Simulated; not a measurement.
TlBiTe2:

```
CELL_PARAMETERS angstrom
2.26333 1.30673 7.70588
-2.26333 1.30673 7.70588
0.00000 -2.61347 7.70588
ATOMIC_POSITIONS crystal
Bi 0.50000 0.50000 0.50000
Tl 0.00000 0.00000 0.00000
Te 0.25000 0.25000 0.25000
Te 0.75000 0.75000 0.75000
```

Base run:

```yaml
Program: an electronic-structure code
Functional: r2SCAN
Potentials_or_basis: all-electron LAPW, scalar-relativistic
Cutoff: 163 eV (chosen from the basis error)
Basis_error_allowed: 0.002 eV/atom
k_mesh: 7 × 7 × 7
Occupations: fermi-dirac, width 0.05 eV
Spin: no spin polarisation
```

Its results: band gap on the k mesh 0.50 eV, direct; pressure 0.1 GPa; largest force 0.911 eV/Å.

**Question.** After a change of settings the same cell gave: band gap on the k mesh 0.26 eV, direct; pressure -3.0 GPa; largest force 0.781 eV/Å. Which change was it?
A. functional from r2SCAN to PBE
B. functional from r2SCAN to PBEsol
C. functional from r2SCAN to LDA
D. functional from r2SCAN to PBE; basis error allowed from 0.002 eV/atom to 0.001 eV/atom

**Answer.** C.

r2SCAN gives the wider gap, since meta-GGAs in the generalised Kohn-Sham scheme recover part of the derivative discontinuity.

Caveats: spin-orbit coupling is left out, which as a rule narrows the gap of such compounds by several tenths of an eV; the cell's inner coordinates are idealised or old, which leaves forces on the atoms.

Wall-clock times with 4 atoms in the input: PBE single point, 19 s; LDA band structure, 32 s; PBE band structure, 33 s; PBEsol band structure, 34 s; r2SCAN band structure, 35 s. They ran on 2 threads of AMD EPYC 7R43 (Zen 3) or Intel Xeon 6975P-C (Granite Rapids). This isn't a like-for-like benchmark. The hosts were shared, and the program was a development build.
